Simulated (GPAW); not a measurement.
# GdAl in GPAW: convergence with plane-wave cutoff (eV)

Input of the first run (plane-wave cutoff (eV) 300); the others differ in this setting and in those tied to it:

run.py

```python
from ase import Atoms
from ase.dft.bandgap import bandgap
from ase.io import write
from ase.units import GPa
from gpaw import GPAW, PW

atoms = Atoms(['Gd', 'Al'],
              cell=[[3.62796413, 0.0, 0.0],
                    [0.0, 3.62796413, 0.0],
                    [0.0, 0.0, 3.62796413]],
              scaled_positions=[[0.0, 0.0, 0.0],
                                [0.5, 0.5, 0.5]],
              pbc=True)
atoms.set_initial_magnetic_moments([7.0, 0.0])

calc = GPAW(mode=PW(300),
            xc='PBE',
            kpts={'size': (6, 6, 6), 'gamma': True},
            occupations={'name': 'fermi-dirac', 'width': 0.05},
            nbands=24,
            convergence={'density': 1e-05, 'energy': 1e-05},
            maxiter=100,
            txt='gpaw.txt')
atoms.calc = calc
energy = atoms.get_potential_energy()
forces = atoms.get_forces()
stress = atoms.get_stress()
calc.write('gs.gpw')
write('result.traj', atoms)
print(f'Energy: {energy:.6f} eV')
print('Forces (eV/A):')
print(forces.round(4))
print('Stress (GPa):', (stress / GPa).round(3))
print('Moments:', calc.get_magnetic_moments().round(3))
print('Fermi level:', round(calc.get_fermi_level(), 4), 'eV')
print(f'Gap: {bandgap(calc)[0]:.4f} eV, direct: {bandgap(calc, direct=True)[0]:.4f} eV')
```

Potentials or basis: GPAW PAW data sets (gpaw-data 1.2.1), pw.

Command:

```sh
$ OMP_NUM_THREADS=1 python run.py
```

The cell comes from a database or a generator and needn't be the stable form of this composition.

Hardware: 1 thread of Arm Neoverse V2, with other jobs on the host.

```
plane-wave cutoff (eV)  energy less the tightest run, at zero smearing (meV/atom)  pressure (GPa)  largest site moment (μB)  SCF cycles  CPU time (s)  peak memory (GiB)
                   300                                                     154.63           -0.72                      6.84          19            21               0.15
                   350                                                     120.68           -1.23                      6.84          20            24               0.16
                   400                                                      73.22           -1.50                      6.84          20            36               0.16
                   500                                                      18.55           -0.16                      6.85          20            35               0.18
                   600                                                      14.01            0.09                      6.85          20            53               0.19
                   700                                                       7.20           -0.04                      6.85          20            64               0.21
                   800                                                       2.75            0.14                      6.85          20            68               0.22
                  1000                                                       1.35            0.14                      6.85          20            96               0.26
                  1200                                                       0.00            0.20                      6.85          20           130               0.31
```

Against the tightest run, the pressure stays within 0.1 GPa from 800 on; the largest site moment stays within 0.02 μB from 300 on. Not settled before the last step: the energy (to 1 meV/atom). The tightest run that finished is the yardstick and may itself not be fully converged.

Caveat, for the tightest run too: one-centre terms of the f shell are cut off; spin-orbit coupling is left out, which moves the levels of the heavy elements; without U or exact exchange the f levels are misplaced, which can shift volumes. The state reached can hang on the start; a lower one may exist.
